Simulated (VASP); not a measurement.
YZn2:

```
Y Zn
1.0
     0.00000    3.83691    3.83691
     3.83691    0.00000    3.83691
     3.83691    3.83691    0.00000
Y Zn
2 4
Direct
  0.00000 0.00000 0.00000
  0.25000 0.25000 0.25000
  0.12500 0.62500 0.62500
  0.62500 0.12500 0.62500
  0.62500 0.62500 0.12500
  0.62500 0.62500 0.62500
```

The cell comes from a database or a generator and needn't be the stable form of this composition.

```yaml
Program: VASP 6.6.1
Task: relaxation of cell and atoms
Functional: PBE
Potentials_or_basis: VASP PAW PBE potentials, release 64 (Y_sv, Zn)
Cutoff: 600 eV
k_mesh: 8 × 8 × 8
Occupations: gaussian, width 0.1 eV
Spin: no spin polarisation
```

At the start: pressure 1.9 GPa; volume 18.83 Å³/atom.

Q: How do energy, volume and symmetry change on relaxing?

A: Over 3 steps the energy falls by 2.9 meV/atom and the volume is 19.34 Å³/atom (+2.7 %); space group Fd-3m (No. 227, to 0.05 Å).

Step by step:
```csv
step,energy change (eV),largest force (eV/Å),pressure (GPa),volume (Å³)
1,0.0000,0.0000,1.90,112.97
2,-0.0166,0.0000,-0.35,116.67
3,-0.0174,0.0000,-0.03,116.01
```

Final structure:
```
Y Zn
1.0
     0.00000    3.87100    3.87100
     3.87100    0.00000    3.87100
     3.87100    3.87100    0.00000
Y Zn
2 4
Direct
  0.00000 0.00000 0.00000
  0.25000 0.25000 0.25000
  0.12500 0.62500 0.62500
  0.62500 0.12500 0.62500
  0.62500 0.62500 0.12500
  0.62500 0.62500 0.62500
```

The PBE cell relaxation behind this (6 atoms in its input) needed 7.7 min on one MPI rank of Intel Xeon Platinum 8175M (Skylake/Cascade Lake). Launch command: `mpirun -np 1 vasp_std > vasp.out`. The host was shared, so the time is rough.
